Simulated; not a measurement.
A run of the program:

The input input.yaml:

```yaml
crystal:
  lattice:
    - [0.0, 2.8405, 2.8405]
    - [2.8405, 0.0, 2.8405]
    - [2.8405, 2.8405, 0.0]
  atoms:
    - { symbol: Sn, position: [0.0, 0.0, 0.0] }
    - { symbol: As, position: [0.5, 0.5, 0.5] }
hamiltonian:
  xc: { exchange: pbe, correlation: pbe, exx: { coeff: 0.1, omega: 0.2 } }
  pseudopotentials: { kind: paw }
kpoints:
  mp_grid: { grid: [4, 4, 4] }
scf:
  occupations: { method: fermi_dirac, width: 0.05 }
output:
  forces: true
  stress: true
  eigenvalues: true
```

Potentials or basis: built-in PAW.

Run with:

```sh
$ dft run input.yaml --threads 2 --pin off --max-ram 5632MiB --backend cpu --events-out ev --progress --plain --runs-dir out
```

Hardware: 2 threads of Arm Neoverse V2, with other jobs on the host.

Problem. How long does it take, and how much memory?

Solution. Wall time 7.8 s on 2 threads of Arm Neoverse V2, on a shared host, peak memory 0.71 GiB. Counts: scf iterations 13, plane waves 893, k points 8, bands 19.
